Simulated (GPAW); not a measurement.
**NbB2 in GPAW: the effect of potentials**

NbB2:

```
Nb B
1.0
     3.08600    0.00000    0.00000
    -1.54300    2.67255    0.00000
     0.00000    0.00000    3.30600
Nb B
1 2
Direct
  0.00000 0.00000 0.00000
  0.66667 0.33333 0.50000
  0.33333 0.66667 0.50000
```

Alike in all runs:

* Program: GPAW 26.7.0
* Task: band structure
* Functional: LDA
* Cutoff: 800 eV
* Basis: pw
* k mesh: 10 × 10 × 8
* Occupations: fermi-dirac, width 0.05 eV
* Spin: no spin polarisation

Problem. One run gave: pressure -5.6 GPa. Which potentials did it use?
A. JTH PAW 2.0
B. GPAW stock
C. GPAW stock, other valence
D. PAW data sets made by gpaw-setup for the functional

Solution. A.

| potentials | pressure (GPa) |
| --- | --- |
| GPAW stock | -6.7 |
| GPAW stock, other valence | -1.2 |
| PAW data sets made by gpaw-setup for the functional | -6.7 |
| JTH PAW 2.0 | -5.6 |

Caveats: the program truncates these outside data sets (some runs).

The runs don't all hold the same shells in valence.

Runs at the PBE level aren't shown here.

Run times: 4 timed runs behind this (LDA band structure; inputs of 3 atoms) took 75 to 88 s of wall time each, on one thread of Arm Neoverse V1. The hosts were shared, so the times are rough.
